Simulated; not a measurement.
Ti3Al5: how the energy converges with the cutoff

Ti3Al5, Pmmm, a = 3.901 Å, b = 4.014 Å, c = 8.083 Å. The structure is a Materials Project entry; whether it is the stable form wasn't checked. The program: PBE, PAW, cutoff varied, Γ-centred 10×10×6 mesh on 8 atoms, Gaussian smearing 0.10 eV; no spin polarisation. Single points at one geometry, the cutoff alone changed; ΔE is the energy at zero smearing over the run at 850 eV (runs within 0.3 meV/atom of it are left out). The runs up to 380 eV lie under the cutoff recommended for these PAW datasets.

| cutoff (eV) | ΔE (meV/atom) |
| --- | --- |
| 150 | ? |
| 200 | 2256.31 |
| 250 | 444.76 |
| 300 | 65.95 |
| 350 | 8.63 |
| 380 | 2.81 |
| 420 | 0.98 |
| 460 | 0.56 |

Task: Assume ΔE falls exponentially with the cutoff, fit y = ln ΔE against x, the cutoff in eV, to the other rows, and predict the missing value.

Result: y = 7.721, 6.098, 4.189, 2.155, 1.033, -0.020, -0.580. Means x = 337.1, y = 2.9423; Σ(Δx)² = 51743, ΣΔxΔy = -1747; the slope is their ratio. y = 14.32 − 0.03376 x, a factor of ten per 68 eV. At 150 eV this gives ΔE = 10467.18 meV/atom. The run gave 9211.61, a ratio of 1.14. Between neighbouring rows the decay runs from a factor of ten per 57 eV to one per 165 eV, so one exponential is only a rough guide. The fast fall gives way to a slow tail.

Run times: 12 of the runs behind this (PBE single point; inputs of 8 atoms) took 5.4 to 58 s of wall time each (median 17 s), on 2 threads of Intel Xeon at 2.7 GHz. Launch command: `dft run input.yaml --threads 2 --pin off --max-ram 5120MiB --backend cpu --events-out ev --progress --plain --runs-dir out`. The hosts were shared, so the times are rough. The program was a development build.
